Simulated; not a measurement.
Crystal: CaMn2P2.

```
Mn Ca P
1.0
     3.79455    0.00000    0.00000
    -1.89728    3.28618    0.00000
     0.00000    0.00000    6.78174
Mn Ca P
2 1 2
Direct
  0.66667 0.33333 0.38335
  0.33333 0.66667 0.61665
  0.00000 0.00000 0.00000
  0.33333 0.66667 0.28199
  0.66667 0.33333 0.71801
```

The cell is a database's computed one.

| Quantity | Value |
| --- | --- |
| Program | unnamed code |
| Task | single point |
| Functional | PBE |
| Potentials or basis | built-in PAW |
| Cutoff | 420 eV (not typed: the program's choice for these potentials) |
| k mesh | 8 × 8 × 4 |
| Occupations | fermi-dirac, width 0.05 eV |
| Spin | collinear spin, ferromagnetic start |
| Starting moments | [4.0, 4.0, 0.0, 0.0, 0.0] μB |

On this cell: pressure -0.5 GPa; largest force 0.057 eV/Å; net moment 3.89 μB per cell; site moments Mn +1.87; Ca -0.00; P -0.08 μB; band gap on the k mesh none (metal or under the smearing width).

The same run follows on a disturbed copy (atoms moved at random, drawn with an rms of 0.05 Å):

```xyz
5
Lattice="3.7946 0.0000 0.0000 -1.8973 3.2862 0.0000 0.0000 0.0000 6.7817" Properties=species:S:1:pos:R:3 pbc="T T T"
Mn    1.9460    1.0719    2.6234
Mn    0.0211    2.2412    4.1664
Ca   -0.0786   -0.0541    0.0115
P     0.0446    2.1586    1.8877
P     1.8700    1.0467    4.8620
```

Task: What changes?

Result: The energy (extrapolated to zero smearing) moves by +19.6 meV/atom; pressure 0.1 GPa; largest force 1.244 eV/Å; net moment 3.89 μB per cell; site moments Mn +1.90, +1.80; Ca -0.00; P -0.08, -0.07 μB; band gap on the k mesh none (metal or under the smearing width).

Forces in eV/Å, atoms in the order of the input:
```
Mn  -0.164  0.056 -0.409
Mn  -0.316 -1.203  0.005
Ca   0.418  0.123 -0.142
P   -0.192  0.061  0.313
P    0.255  0.963  0.233
```

Stress tensor (GPa, compression positive):
```
-1.60 -0.20 -0.04
-0.20  1.23  0.40
-0.04  0.40  0.60
```

Caveats: only a ferromagnetic start was run, and an antiferromagnetic order may lie lower in energy.

Timing: of two timed runs behind this (PBE single point; inputs of 5 atoms), the shorter took 10 s of wall time and the longer 70 s, on 2 threads of Arm Neoverse V1. Launch command: `dft run input.yaml --threads 2 --pin off --max-ram 5120MiB --backend cpu --events-out ev --progress --plain --runs-dir out`. The hosts were shared, and the program was a development build.
